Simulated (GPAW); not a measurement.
Runs of GPAW 26.7.0 on TaS2. It takes space group P6_3/mmc (No. 194, hexagonal). The conventional cell has a = 3.339 Å, b = 3.339 Å, c = 12.551 Å, α = 90.00°, β = 90.00°, γ = 120.00°. Ta (site symmetry -6m2) is surrounded by 6 S at 2.47 Å. Around S (site symmetry 3m) lie 3 Ta at 2.47 Å. The cell is a database's computed one.

```csv
task,level,potentials or basis,spin,cell,k mesh,maxiter,band path,band points,data set,optimizer,other keys,mesh quality,gap on the mesh (eV),pressure (GPa),V0 of scaled cells (Å³/atom),B0 (GPa),largest force (eV/Å)
band structure,PBE,"GPAW PAW data sets (gpaw-data 1.2.1), other valence, pw",off,as given,6 × 6 × 2,150,"GMKGALHA,LM,KH",100,Ta 5,-,-,coarse,-,(a),-,-,0.55
equation of state,LDA,"the program's PAW data sets (release 1.2.1) made for this functional, newer versions, pw",off,as given,6 × 6 × 2,150,-,-,S v3,-,-,coarse,-,-,19.34,(b),-
relaxation of cell and atoms,PBEsol,"PAW data sets generated in the run's folder for this functional, pw",off,relaxed to 10 GPa,5 × 5 × 2,150,-,-,-,BFGS,-,coarse,none,10.0,-,-,-
relaxation of cell and atoms,PBEsol,"PAW data sets generated in the run's folder for this functional, pw",off,relaxed to 30 GPa,5 × 5 × 2,150,-,-,-,BFGS,-,coarse,none,29.9,-,-,0.01
band structure,vdW-DF2,"GPAW PAW data sets (gpaw-data 1.2.1), pw","SOC, no magnetisation",as given,6 × 6 × 2,150,"GMKGALHA,LM,KH",60,-,-,-,coarse,-,-,-,-,(c)
relaxation of cell and atoms,PBEsol,"PAW data sets generated in the run's folder for this functional, pw",off,relaxed to 20 GPa,5 × 5 × 2,150,-,-,-,BFGS,-,coarse,none,20.0,-,-,0.01
equation of state,vdW-DF-cx,"GPAW PAW data sets (gpaw-data 1.2.1), pw",off,as given,6 × 6 × 2,150,-,-,-,-,-,coarse,-,-,20.13,129,-
single point,PBE,"GPAW PAW data sets (gpaw-data 1.2.1), pw",off,as given,12 × 12 × 3,75,-,-,-,-,"several, not listed",not flagged,none,1.7,-,-,0.25
```

Alike in all rows: cutoff (eV) 600; smearing fermi-dirac 0.05 eV.

Q: Fill in the values left out.

A: (a) 3.5; (b) 140; (c) 1.04.

Caveats: some runs use coarse meshes; this functional lacks dispersion, which binds the layers, so the pressure and a relaxed spacing across them are unreliable (some runs); the real-space grid changes only in steps as the cell moves (some runs); the volume moved by over 15 % at a fixed basis, so the end points are rough (some runs); the cell was scaled at fixed shape and fractional positions, which overstates the stiffness of a crystal with free parameters, most of all of layers and chains (some runs); the PAW data sets were made with another functional, which shifts forces and pressure a little (some runs); spin-orbit coupling is left out, which moves the levels of the heavy elements (some runs); spin-orbit coupling was added after a scalar SCF, so levels and gaps hold it while energy, forces, pressure and moments don't (some runs).

A k mesh can miss the band edges, and rows without SOC leave out spin-orbit coupling on Ta.

A gap of «none» marks a metal or a gap under the smearing width.

The runs don't all hold the same shells in valence.

Wall times with 6 atoms in the input: PBE single point, 2.5 min; vdW-DF2 band structure, 2.9 min; PBE band structure, 4.3 min; LDA equation of state, 4.7 min; vdW-DF-cx equation of state, 4.9 min; PBEsol cell relaxation (3 runs), 5.8 to 6.2 min each. They ran on one thread of Arm Neoverse V2. The times give a sense of scale, and aren't a controlled comparison. The hosts were shared, so the times are rough.
